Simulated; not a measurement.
Runs of the program on GaGeTe. It takes space group R-3m (No. 166, trigonal). Conventional cell: a = 4.072 Å, b = 4.072 Å, c = 36.015 Å, α = 90.00°, β = 90.00°, γ = 120.00°. Around Te (site symmetry 3m) lie 3 Ga at 2.67 Å. Around Ge (site symmetry 3m) lie 1 Ga at 2.44 Å and 3 Ge at 2.48 Å. Ga (site symmetry 3m) is surrounded by 1 Ge at 2.44 Å and 3 Te at 2.67 Å. The cell is a database's computed one.

```tsv
task	level	cell	smearing	gap on the mesh (eV)	pressure (GPa)	relaxed volume (Å³/atom)	largest force (eV/Å)
relaxation of cell and atoms	revPBE+D3(BJ)	relaxed	fermi-dirac 0.05 eV	0.12	0.0	27.05	-
single point	PBE	as given	gaussian 0.015 eV	(c)	1.8	-	0.22
relaxation of cell and atoms	revPBE+D4	relaxed	fermi-dirac 0.05 eV	0.14	0.0	26.97	-
relaxation of cell and atoms	RPBE+D4	relaxed	fermi-dirac 0.05 eV	(b)	0.0	26.61	-
relaxation of cell and atoms	BLYP+D4	relaxed	fermi-dirac 0.05 eV	0.22	0.0	(a)	0.01
```

Alike in all rows: potentials or basis built-in PAW; no spin polarisation; k mesh 8 × 8 × 8; cutoff (eV) 420.

Problem. Estimate the missing entries.

Solution. (a) 27.76; (b) 0.15; (c) 0.28.

Caveats: spin-orbit coupling is left out, which moves the levels of the heavy elements; the plane-wave basis is chosen anew once the cell has moved, so the energies of steps on either side of that aren't comparable (some runs); the PAW data sets come from PBE, with cores solved anew for the run's functional, which leaves a small shift of forces and pressure (some runs).

A k mesh can miss the band edges, and the runs leave out spin-orbit coupling on Ga, Ge, Te.

Wall time of the runs with 6 atoms in the input: PBE single point, 10 s; BLYP+D4 cell relaxation, 64 s; revPBE+D4 cell relaxation, 72 s; RPBE+D4 cell relaxation, 83 s; revPBE+D3(BJ) cell relaxation, 90 s. They ran on 2 threads of Intel Xeon 6975P-C (Granite Rapids). The times give a sense of scale, and aren't a controlled comparison. The hosts were shared, so the times are rough. The program was a development build.
